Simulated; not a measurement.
Run this with the DFT code, driven from Python and show what comes out.

Script `sns.py`:
```python
'''k-point test for SnS.'''

import dft as az
import matplotlib.pyplot as plt


def main() -> None:
    lattice = az.Lattice.of(
        (0.0, 2.9, 2.9),
        (2.9, 0.0, 2.9),
        (2.9, 2.9, 0.0),
    )
    sites = [
        ('Sn', (0.5, 0.5, 0.5)),
        ('S', (0.0, 0.0, 0.0)),
    ]
    crystal = az.Crystal(lattice=lattice)
    for symbol, position in sites:
        crystal = crystal.atom(symbol, position)

    calc = (
        crystal.calculation()
        .pseudopotentials('paw')
        .functional('PBEsol')
        .occupations('fixed')
    )

    rows = []
    for value in [(2, 2, 2), (4, 4, 4), (6, 6, 6), (8, 8, 8)]:
        report = calc.kpoints(*value).run().report
        rows.append((value, report['free_energy_ev'] / len(report['lattice']['sites']), report['n_iterations'], report['n_kpoints']))

    print('        mesh   F/atom (eV)    iterations      k-points')
    for row in rows:
        print(f'{str(row[0]):>12s}  {row[1]:12.5f}  {row[2]:12d}  {row[3]:12d}')

    # the last row is the reference
    for row in rows[:-1]:
        shift = 1000 * (row[1] - rows[-1][1])
        print(f'{row[0]}: {shift:+.2f} meV/atom' + ('  (within 2 meV)' if abs(shift) < 2 else ''))
    plt.figure(figsize=(4.5, 3))
    plt.plot([str(row[0]) for row in rows], [1000 * (row[1] - rows[-1][1]) for row in rows], 'o-')
    plt.xlabel('mesh')
    plt.ylabel('F - F(last) (meV/atom)')
    plt.tight_layout()
    plt.savefig('kconv.png', dpi=100)


if __name__ == '__main__':
    main()
```

```console
$ python sns.py
DeckWarning: basis.ecutwfc = 420 eV, auto-derived from the records' recommended cutoffs: set by Sn (normal level)
        mesh   F/atom (eV)    iterations      k-points
   (2, 2, 2)   -3417.28103             7             3
   (4, 4, 4)   -3417.80456             6             8
   (6, 6, 6)   -3417.78747             7            16
   (8, 8, 8)   -3417.77909             7            29
(2, 2, 2): +498.06 meV/atom
(4, 4, 4): -25.47 meV/atom
(6, 6, 6): -8.38 meV/atom
```
(Warnings from the package without file and line.)

Caveats:
- The starting cell is as deposited in a crystallographic database; the results hold for this polymorph, which needn't be the stable one.
- Shifts are counted from the finest mesh, which is itself no proven limit.
- Hardware and time: 3.3 s on 1 thread of Intel(R) Xeon(R) Processor @ 2.30GHz (shared host), peak memory 0.52 GiB.
